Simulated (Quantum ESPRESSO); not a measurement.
The system is Cu3N.

```
Cu N
1.0
     3.80700    0.00000    0.00000
     0.00000    3.80700    0.00000
     0.00000    0.00000    3.80700
Cu N
3 1
Direct
  0.00000 0.00000 0.50000
  0.00000 0.50000 0.00000
  0.50000 0.00000 0.00000
  0.00000 0.00000 0.00000
```

Program: Quantum ESPRESSO 7.5. Alike in all runs: task dielectric tensor; potentials or basis unnamed-code NC SR PBE; no spin polarisation; cell as given; k mesh 4 × 4 × 4, shifted; cutoff (eV) 1252; smearing fermi-dirac 0.05 eV.

Order these runs on this cell by their pressure, lowest first.
A. level PBE
B. level BLYP
C. level WC

C (-4.2 GPa), A (1.8 GPa), B (7.3 GPa).

Caveats: the potentials were made for another functional, which shifts forces and pressure (some runs); the cell is more than 3 GPa from zero pressure, which shifts response properties (some runs).

Time and hardware: 3 timed runs behind this (inputs of 4 atoms) needed 7.5 to 9.5 min of wall time each, on one thread of Intel Xeon at 2.5 GHz (Skylake/Cascade Lake). The hosts were shared, so the times are rough.
